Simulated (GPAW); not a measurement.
# Cu (Fm-3m) in GPAW: a series of runs

Aim: see how the results for Cu move with the level of theory and the settings. Levels: revTPSS+D3, AM05+D4, PW91. Tasks: equation of state, qha, Fermi surface.

Everything below comes from runs of GPAW 26.7.0. Logs are shortened: lines on timing, memory, paths and dates and some standing lists are left out, and cuts for length are marked. The log counts tension as positive stress, the text compression.

## Step 1: The crystal as given

It takes space group Fm-3m (No. 225, cubic). The conventional cell has a = 3.615 Å, b = 3.615 Å, c = 3.615 Å, α = 90.00°, β = 90.00°, γ = 90.00°. Cu (site symmetry m-3m) has 12 Cu at 2.56 Å as nearest neighbours.

## Step 2: Equation of state, revTPSS+D3

Contents of run.py:

```python
from ase.calculators.mixing import SumCalculator
from ase.eos import EquationOfState
from ase.io import Trajectory, read
from ase.units import GPa
from dftd3.ase import DFTD3
from gpaw import GPAW, PW

atoms = read('Cu.xyz')

traj = Trajectory('eos.traj', 'w')
volumes, energies = [], []
for x in [0.94, 0.96, 0.98, 1.0, 1.02, 1.04, 1.06]:
    a = atoms.copy()
    a.set_cell(atoms.cell * x**(1 / 3), scale_atoms=True)
    calc = GPAW(mode=PW(600),
                xc='MGGA_X_REVTPSS+MGGA_C_REVTPSS',
                kpts={'size': (13, 13, 13), 'gamma': True},
                occupations={'name': 'fermi-dirac', 'width': 0.05},
                nbands=14,
                convergence={'density': 1e-05, 'energy': 1e-05},
                eigensolver='davidson',
                maxiter=150,
                txt=f'eos-{x:.2f}.txt')
    a.calc = SumCalculator([calc, DFTD3(method='revtpss', damping='d3zero')])
    energies.append(a.get_potential_energy())
    volumes.append(a.get_volume())
    p = -a.get_stress()[:3].mean() / GPa
    calc.write(f'eos-{x:.2f}.gpw')
    traj.write(a)
    print(f'{x:.2f} {volumes[-1]:10.4f} A^3 {energies[-1]:14.6f} eV {p:9.3f} GPa', flush=True)

v0, e0, B = EquationOfState(volumes, energies, eos='birchmurnaghan').fit()
print(f'V0 = {v0:.4f} A^3, E0 = {e0:.6f} eV, B0 = {B / GPa:.2f} GPa')
```

Contents of Cu.xyz:

```xyz
1
Lattice="0.0000000000 1.8075000000 1.8075000000 1.8075000000 0.0000000000 1.8075000000 1.8075000000 1.8075000000 0.0000000000" Properties=species:S:1:pos:R:3 pbc="T T T"
Cu     0.0000000000      0.0000000000      0.0000000000
```

Potentials or basis: GPAW PAW data sets (gpaw-data 1.2.1), pw.

The run is started by

```console
OMP_NUM_THREADS=1 python run.py
```

The log of the run:

```text
__  _  _
 | _ |_)|_||  |
 |__||  | ||/\| - 26.7.0

Input parameters:
  mode=PW(ecut=600.0),
  convergence={'density': 1e-05, 'energy': 1e-05},
  eigensolver=Davidson(niter=2),
  kpts=MonkhorstPack(size=(13, 13, 13), gamma=True),
  maxiter=150,
  nbands=14,
  occupations=Occupations(name='fermi-dirac', width=0.05),
  xc=XC(name='MGGA_X_REVTPSS+MGGA_C_REVTPSS')

Diagonalizing LCAO Hamiltonian
Converting LCAO to pw mode

       Cu

Atoms  # Å, Bohr magnetons
|   | symbol |        x |        y |        z |    initial magnetic moments |
|---|--------|----------|----------|----------|-----------------------------|
| 0 |     Cu | 0.000000 | 0.000000 | 0.000000 | ( 0.0000,  0.0000,  0.0000) |

Unit cell  # Å
| periodic |        x |        y |        z |  lengths |    angles |
|----------|----------|----------|----------|----------|-----------|
|      yes | 0.000000 | 1.783071 | 1.783071 | 2.521644 | 60.000000 |
|      yes | 1.783071 | 0.000000 | 1.783071 | 2.521644 | 60.000000 |
|      yes | 1.783071 | 1.783071 | 0.000000 | 2.521644 | 60.000000 |

Number of symmetries: 48
Symmetry operations  # r_c * U_cc + t_c -> r_c
|    | kind |            matrix            |
|----|------|------------------------------|
|  0 |  σ   |  1, 0, 0,  1, 0,-1,  1,-1, 0 |
|  1 |  C2  |  1, 0, 0,  1,-1, 0,  1, 0,-1 |
|  2 |  E   |  1, 0, 0,  0, 1, 0,  0, 0, 1 |
|  3 |  σ   |  1, 0, 0,  0, 0, 1,  0, 1, 0 |
|  4 |  C4  |  1, 0,-1,  1, 0, 0,  1,-1, 0 |
|  5 |  S6  |  1, 0,-1,  1,-1, 0,  1, 0, 0 |
|  6 |  σ   |  1, 0,-1,  0, 1,-1,  0, 0,-1 |
|  7 |  C3  |  1, 0,-1,  0, 0,-1,  0, 1,-1 |
|  8 |  S6  |  1,-1, 0,  1, 0, 0,  1, 0,-1 |
|  9 |  C4  |  1,-1, 0,  1, 0,-1,  1, 0, 0 |
| 10 |  C3  |  1,-1, 0,  0,-1, 1,  0,-1, 0 |
| 11 |  σ   |  1,-1, 0,  0,-1, 0,  0,-1, 1 |
| 12 |  σ   |  0, 1, 0,  1, 0, 0,  0, 0, 1 |
| 13 |  C4  |  0, 1, 0,  0, 1,-1, -1, 1, 0 |
| 14 |  C3  |  0, 1, 0,  0, 0, 1,  1, 0, 0 |
| 15 |  S6  |  0, 1, 0, -1, 1, 0,  0, 1,-1 |
| 16 |  C2  |  0, 1,-1,  1, 0,-1,  0, 0,-1 |
| 17 |  σ   |  0, 1,-1,  0, 1, 0, -1, 1, 0 |
| 18 |  S4  |  0, 1,-1,  0, 0,-1,  1, 0,-1 |
| 19 |  C4  |  0, 1,-1, -1, 1, 0,  0, 1, 0 |
| 20 |  C3  |  0, 0, 1,  1, 0, 0,  0, 1, 0 |
| 21 |  σ   |  0, 0, 1,  0, 1, 0,  1, 0, 0 |
| 22 |  S6  |  0, 0, 1,  0,-1, 1, -1, 0, 1 |
| 23 |  C4  |  0, 0, 1, -1, 0, 1,  0,-1, 1 |
| 24 |  S4  |  0, 0,-1,  1, 0,-1,  0, 1,-1 |
| 25 |  C3  |  0, 0,-1,  0, 1,-1,  1, 0,-1 |
| 26 |  C2  |  0, 0,-1,  0,-1, 0, -1, 0, 0 |
| 27 |  S6  |  0, 0,-1, -1, 0, 0,  0,-1, 0 |
| 28 |  S4  |  0,-1, 1,  1,-1, 0,  0,-1, 0 |
| 29 |  C4  |  0,-1, 1,  0, 0, 1, -1, 0, 1 |
| 30 |  C2  |  0,-1, 1,  0,-1, 0,  1,-1, 0 |
| 31 |  σ   |  0,-1, 1, -1, 0, 1,  0, 0, 1 |
| 32 |  C3  |  0,-1, 0,  1,-1, 0,  0,-1, 1 |
| 33 |  S6  |  0,-1, 0,  0, 0,-1, -1, 0, 0 |
| 34 |  S4  |  0,-1, 0,  0,-1, 1,  1,-1, 0 |
| 35 |  C2  |  0,-1, 0, -1, 0, 0,  0, 0,-1 |
| 36 |  C2  | -1, 1, 0,  0, 1, 0,  0, 1,-1 |
| 37 |  S6  | -1, 1, 0,  0, 1,-1,  0, 1, 0 |
| 38 |  S4  | -1, 1, 0, -1, 0, 1, -1, 0, 0 |
| 39 |  C3  | -1, 1, 0, -1, 0, 0, -1, 0, 1 |
| 40 |  S6  | -1, 0, 1,  0, 0, 1,  0,-1, 1 |
| 41 |  C2  | -1, 0, 1,  0,-1, 1,  0, 0, 1 |
| 42 |  C3  | -1, 0, 1, -1, 1, 0, -1, 0, 0 |
| 43 |  S4  | -1, 0, 1, -1, 0, 0, -1, 1, 0 |
| 44 |  C2  | -1, 0, 0,  0, 0,-1,  0,-1, 0 |
| 45 |  i   | -1, 0, 0,  0,-1, 0,  0, 0,-1 |
| 46 |  σ   | -1, 0, 0, -1, 1, 0, -1, 0, 1 |
| 47 |  C2  | -1, 0, 0, -1, 0, 1, -1, 1, 0 |

BZ-sampling:
  Number of BZ points: 2197
  Number of IBZ points: 84

  Monkhorst-Pack size: [13, 13, 13]
  Monkhorst-Pack shift: [0, 0, 0]

K-points  # in reciprocal-cell coordinates
|     |                                coordinates |     weight |
|-----|--------------------------------------------|------------|
|   0 | (  0.00000000,   0.00000000,   0.00000000) | 0.00045517 |
|   1 | (  0.07692308,   0.07692308,   0.00000000) | 0.00273100 |
|   2 | (  0.07692308,   0.07692308,   0.07692308) | 0.00364133 |
|   3 | (  0.15384615,   0.07692308,   0.07692308) | 0.00546199 |
|   4 | (  0.15384615,   0.15384615,   0.00000000) | 0.00273100 |
|   5 | (  0.15384615,   0.15384615,   0.07692308) | 0.01092399 |
|   6 | (  0.15384615,   0.15384615,   0.15384615) | 0.00364133 |
|   7 | (  0.23076923,   0.15384615,   0.07692308) | 0.01092399 |
|   8 | (  0.23076923,   0.15384615,   0.15384615) | 0.01092399 |
|   9 | (  0.23076923,   0.23076923,   0.00000000) | 0.00273100 |
| ... |                                            |            |
|  83 | (  0.46153846,   0.46153846,   0.46153846) | 0.00364133 |

Plane wave coefficients: 388
Cutoff: 600.0 eV

Spin-components: 1 (collinear spins)
Bands:           14
Projectors:      6
Spin-degeneracy: 2
Datatype:        complex128

Parallelization:
  kpt:    1
  domain: 1
  band:   1

Density:
  Valence electrons: 11.0
  Components: 1
  Grid points: [15 15 15]
  Charge: 0.0  # |e|

Potential:
  Grid points: [15 15 15]

species:
  Cu:
    name:    Copper
    Z:       29.0
    valence: 11
    core:    18
    charge:  0.0  # [|e|]
    compensation charges:
      type: gauss
      rc: 0.33  # [Å]
      lmax: 2
    cutoffs:
      filter: 2.06  # [Å]
      core: 2.43  # [Å]
    projectors
    | kind |    occ | energy [eV] | rcut [Å] |
    |------|--------|-------------|----------|
    |   4s |  1.000 |      -4.609 |    1.164 |
    |   4p |  0.000 |      -0.698 |    1.164 |
    |   3d | 10.000 |      -5.039 |    1.058 |
    |    s |        |      22.603 |    1.164 |
    |    p |        |      26.513 |    1.164 |
    |    d |        |      22.172 |    1.058 |

    Using partial waves for Cu as LCAO basis

Reference energy: -45021.451841  # eV

eigensolver:
  Davidson
  Converge bands: occupied
  niter=2

density mixing:
  MSR1-Mixer
  Pratt-step length: 0.05
  Maximum mixing coefficient: 0.75
  Old densities: 10
  SVD Regularization: 0.005
  Good broyden scale: 1.0
  Trust region scale: 1.0
  Backstep threshold: 4.0
  History deletion threshold: 6.0
  Fourier metric: weight=20.0, sigma=0.015

occupation numbers:
  Fermi-Dirac:
    width: 0.0500  # eV

poisson solver:
  ecut: 4800.0  # eV

xc functional:
  name: MGGA_X_REVTPSS+MGGA_C_REVTPSS with 2 nearest neighbor stencil

convergence criteria:
- Maximum integral of absolute [dens]ity change: 1e-05 electrons / valence electron
- Maximum [total energy] change in last 3 cyles: 1e-05 eV / valence electron
- Maximum integral of absolute [eigenst]ate change: 4e-08 eV^2 / valence electron
maximum number of iterations: 150

SCF iterations
|iter     | |      energy | eigst |  dens |
|---------|-|-------------|-------|-------|
|iter:   1| |   34.715164 | +2.78 |       |
|iter:   2| |   -0.217491 | -0.29 | -0.90 |
|iter:   3| |   -0.244816 | -1.96 | -0.77 |
|iter:   4| |    0.241504 | -2.96 | -0.80 |
|iter:   5| |    0.859546 | -2.51 | -0.87 |
|iter:   6| |    1.277518 | -2.12 | -1.04 |
|iter:   7| |    0.825919 | -1.91 | -1.56 |
|iter:   8| |   -0.374811 | -2.05 | -1.17 |
|iter:   9| |   -1.953756 | -2.18 | -0.89 |
|iter:  10| |   -0.664511 | -2.59 | -0.75 |
|iter:  11| |   -1.714189 | -2.70 | -0.85 |
|iter:  12| |    0.856692 | -1.64 | -0.76 |
|iter:  13| |    1.317171 | -1.72 | -1.16 |
|iter:  14| |    1.318636 | -3.00 | -2.02 |
|iter:  15| |    1.318758 | -4.18 | -2.87 |
|iter:  16| |    1.318906 | -5.44 | -3.00 |
|iter:  17| |    1.318906 | -6.46 | -4.24 |
|iter:  18| |    1.318906c| -7.38 | -4.45 |
|iter:  19| |    1.318906c| -8.33c| -5.23c|

Converged in 19 steps
Energy contributions relative to reference atoms: (reference = -45021.451841)

Energy contributions:
  Kinetic:         -16.423005
  Coulomb:          13.389244
  Zero:              0.151410
  External:          0.000000
  Xc:                4.202650
  Entropy:          -0.002786
  Spinorbit:         0.000000
  ----------------------------
  Free energy:       1.317513
  Extrapolated:      1.318906

dipole moment: (-7.824682, -7.824682, -7.824682)  # |e|*Ang

Fermi level: 8.656
Eigenvalues  # (at kpt = [0.000, 0.000, 0.000])
| band index |      eig [eV] | occ [0-2] |
|------------|---------------|-----------|
|          0 |        -1.265 |     2.000 |
|          1 |         5.346 |     2.000 |
|          2 |         5.346 |     2.000 |
|          3 |         5.346 |     2.000 |
|          4 |         6.213 |     2.000 |
|          5 |         6.213 |     2.000 |
|          6 |        31.489 |     0.000 |
|          7 |        34.471 |     0.000 |
|          8 |        34.471 |     0.000 |
|          9 |        34.471 |     0.000 |
|         10 |        36.718 |     0.000 |
|         11 |        36.718 |     0.000 |
|         12 |        36.718 |     0.000 |
|         13 |        40.210 |     0.000 |

No gap
No difference between direct/indirect transitions

Stress tensor  # eV/Ang^3
|         x |         y |         z |
|-----------|-----------|-----------|
|  0.003623 | -0.000000 | -0.000000 |
| -0.000000 |  0.003623 | -0.000000 |
| -0.000000 | -0.000000 |  0.003623 |

# Writing to eos-0.96.gpw (mode='')
```

Run time: 4.1 min. Hardware: 1 thread of Arm Neoverse V2, shared host; peak memory 0.54 GiB.

Results:

- Equilibrium volume: 10.47 Å³/atom (rough: see the caveat)
- Bulk modulus: 216 GPa (rough)

Energy against volume, from the lowest point:
```tsv
volume (Å³/atom)	energy (meV/atom)
11.102	0.00
11.338	18.48
11.574	41.28
11.810	67.82
12.047	97.58
12.283	130.14
12.519	165.14
```

Caveat: with these Cu and Au data sets, volumes or pressures lay over 1.5 % or 2 GPa off other programs in two to four cells of ten; the minimum lies near or beyond the end of the volumes run; the PAW data sets were made with another functional, which shifts forces and pressure a little.

[end of part 1 of 2]
